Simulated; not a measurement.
**TaRu under changes of volume**

One of the cells (16.122 Å³/atom); the others are scaled copies at fixed shape and fractional positions:

```
CELL_PARAMETERS angstrom
1.65412 -2.34161 0.00000
1.65412 2.34161 0.00000
0.00000 0.00000 4.16242
ATOMIC_POSITIONS crystal
Ta 0.50000 0.50000 0.50000
Ru 0.00000 0.00000 0.00000
```

The cell comes from a database or a generator and needn't be the stable form of this composition.

- Program: an electronic-structure code
- Functional: r2SCAN
- Potentials or basis: all-electron LAPW, scalar-relativistic
- Cutoff: 296 eV (chosen from the basis error)
- Basis error allowed: 0.001 eV/atom
- k mesh: 10 × 10 × 7
- Occupations: fermi-dirac, width 0.05 eV
- Spin: no spin polarisation

```tsv
volume (Å³/atom)	energy over the lowest point (meV/atom)	pressure (GPa)
15.155	21.69	11.5
15.477	?	?
15.800	0.00	-0.1
16.122	5.48	-5.1
16.445	20.41	-9.5
16.767	43.79	-13.5
17.090	74.79	-17.1
```

Problem. What does the run at 15.477 Å³/atom give?

Solution. Energy over the lowest point 5.00 meV/atom; pressure 5.4 GPa.

Worked out: A Birch-Murnaghan fit of order 3 (a polynomial in V^(-2/3)) to the other rows has its minimum at 15.79 Å³/atom with B0 = V·E''(V) = 256 GPa and B' = 4.3 at fixed shape and positions, which overstates the stiffness. It gives 5.01 meV/atom at 15.477 Å³/atom, against the run's 5.00, and -dE/dV = 5.3 GPa, against 5.4.

Energies are extrapolated to zero smearing.

The runs don't all hold the same shells in valence.

Time and hardware: 7 timed runs behind this (r2SCAN single point; inputs of 2 atoms) took 62 to 88 s of wall time each (median 75 s), on one thread of Intel Xeon Platinum 8259CL (Skylake/Cascade Lake). Launch command: `dft run input.yaml --threads 1 --pin off --max-ram 3072MiB --backend cpu --events-out ev --progress --plain --runs-dir out`. The hosts were shared, so the times are rough. The program was a development build.
